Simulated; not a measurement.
Na2Te: computed DOS

```cif
data_structure
_symmetry_space_group_name_H-M 'Fm-3m'
_symmetry_Int_Tables_number 225
_cell_length_a 7.2660
_cell_length_b 7.2660
_cell_length_c 7.2660
_cell_angle_alpha 90.000
_cell_angle_beta 90.000
_cell_angle_gamma 90.000
_cell_volume 383.60
loop_
_atom_site_label
_atom_site_type_symbol
_atom_site_symmetry_multiplicity
_atom_site_Wyckoff_symbol
_atom_site_fract_x
_atom_site_fract_y
_atom_site_fract_z
_atom_site_occupancy
Na1 Na 8 c 0.25000 0.75000 0.75000 1
Te1 Te 4 a 0.00000 0.00000 0.00000 1
```

The runs use the primitive cell with vectors (0.000, 3.633, 3.633), (3.633, 0.000, 3.633), (3.633, 3.633, 0.000) Å, to which the k mesh refers.

Structure from Materials Project entry mp-2784 (possibly hypothetical), not relaxed further.

Spin–orbit coupling is left out, though it moves levels of the heavy atoms by tenths of an eV or more.

The calculation used DFT, LDA, all-electron LAPW, scalar-relativistic.

The runs use a Γ-centred 7×7×7 k mesh, Fermi–Dirac smearing of 0.01 eV, basis error target 1 meV/atom, no spin polarisation.

States per eV and cell, averaged over 0.4 eV, from -9.5 to 5.1 eV, with energies (bin centres) from the valence-band top; empty bins are left out. The partial columns, the largest 3 alone, are projections on Löwdin-orthogonalised atomic shells (those that the program's projection atoms carry: the occupied ones and, for some elements, an empty d or f shell; other empty shells have no column), summed over atoms of an element. Weights on diffuse s and p shells depend on that basis and aren't pure angular character.

```
E (eV)  total  Te 5p  Na 3s  Te 5s
  -9.4   0.57   0.00   0.13   0.44
  -9.0   4.43   0.00   0.36   4.05
  -1.8   1.64   1.19   0.43   0.01
  -1.4   2.96   2.20   0.68   0.05
  -1.0   2.30   1.94   0.31   0.02
  -0.6   4.72   4.45   0.16   0.01
  -0.2   3.38   3.30   0.02   0.00
   2.2   0.03   0.00   0.02   0.01
   2.6   0.12   0.02   0.07   0.03
   3.0   0.39   0.05   0.17   0.05
   3.4   1.59   0.16   0.66   0.11
   3.8   2.36   0.18   0.90   0.11
   4.2   0.74   0.04   0.33   0.01
   4.6   2.30   0.16   1.24   0.02
   5.0   2.13   0.13   0.93   0.01
```

**Question.** Which of the resolved shells contributes most in the top eV of the valence band?

**Answer.** Te 5p, with 94 % of all states there; Na 3s follows with 4 %.

The run behind this (3 atoms in its input) took 20 s of wall time on one thread (processor not recorded). The command was `dft run input.yaml --threads 1 --pin off --max-ram 4096MiB --backend cpu --events-out ev --progress --plain --runs-dir out`. The program was a development build.
